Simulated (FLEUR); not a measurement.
TiNb: equation of state with r2SCAN

The system is TiNb.

```
Nb Ti
1.0
     1.64100   -2.31805    0.00000
     1.64100    2.31805    0.00000
     0.00000    0.00000    4.64595
Nb Ti
1 1
Cartesian
  0.0000 0.0000 0.0000
  1.6410 0.0000 2.3230
```

The cell comes from a database or a generator and needn't be the stable form of this composition.

```yaml
Program: FLEUR MaX-R8.1 (later development tree)
Task: equation of state
Functional: r2SCAN
Potentials_or_basis: all-electron
Basis: FLAPW
Kmax: 4.1 1/bohr
k_mesh: 10 × 10 × 6
Occupations: fermi-dirac, width 0.05 eV
Spin: no spin polarisation
Gmax: 12.7 1/bohr
Muffin-tin_radii: Nb 2.41, Ti 2.41 bohr
lmax: Nb 10, Ti 10
lnonsphr: Nb 10, Ti 10
Local_orbitals_a_species: Nb 5, Ti 5
```

```yaml
Equilibrium_volume: 17.50 Å³/atom
Bulk_modulus_at_fixed_shape_and_positions: 141 GPa
```

Energy against volume, from the lowest point:
| volume (Å³/atom) | energy (meV/atom) |
| --- | --- |
| 16.612 | 20.50 |
| 16.966 | 6.68 |
| 17.673 | 0.00 |
| 18.380 | 17.39 |
| 18.733 | 33.82 |

Caveat: the meta-GGA is that of a development version, with a GGA for the radial functions and cores and without core tails; the cell was scaled at fixed shape and fractional positions, which overstates the stiffness of a crystal with free parameters, most of all of layers and chains.
